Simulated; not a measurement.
## NbRh: pressure against volume

NbRh, P4/mmm, a = 2.863 Å, c = 3.874 Å. The structure is a COD entry; whether it is the stable form wasn't checked. The program: PBE, PAW, 420 eV, Γ-centred 14×14×12 mesh on 2 atoms, Gaussian smearing 0.10 eV; no spin polarisation. Shape and atoms are relaxed at each volume; pressure is positive in compression.

```tsv
V (Å³/atom)	P (GPa)
13.971	?
14.447	25.44
14.923	15.53
15.399	7.11
15.876	-0.04
16.352	-6.12
16.828	-11.28
17.463	-16.97
```

Task: Take V0 = 15.876 Å³/atom, count pressures from its P0 = -0.04 GPa, fit the third-order Birch–Murnaghan form to the other rows, and predict the missing pressure.

Result: With the Eulerian strain f = ½[(V0/V)^(2/3) − 1] and y = (P − P0)/[3f(1 + 2f)^(5/2)], the form is the line y = B0 + 1.5 B0 (B0′ − 4) f. Rows (f, y): 0.03245, 223.7; 0.02107, 222.2; 0.01027, 220.6; -0.00975, 218.4; -0.01904, 216.8; -0.03077, 215.0. Means f = 0.0007050, y = 219.45; Σ(Δf)² = 0.003004, ΣΔfΔy = 0.4053; the slope is their ratio. y = 219.4 + 134.9 f GPa, so B0 = 219.4 GPa and B0′ = 4 + 2 × (134.9)/(3 × 219.4) = 4.41. At V = 13.971, f = 0.04448, y = 225.40 and P = 37.18 GPa. The run gave 37.14 GPa, so the fit is 0.04 GPa too high, a small miss on the scale of the series.

Wall time of the runs with 2 atoms in the input, where recorded: PBE fixed-volume relaxation (7 runs), 34 to 38 s each; PBE cell relaxation, 47 s. They ran on one thread of Arm Neoverse V1. Each time covers all that its run computed. The hosts were shared, and the program was a development build.
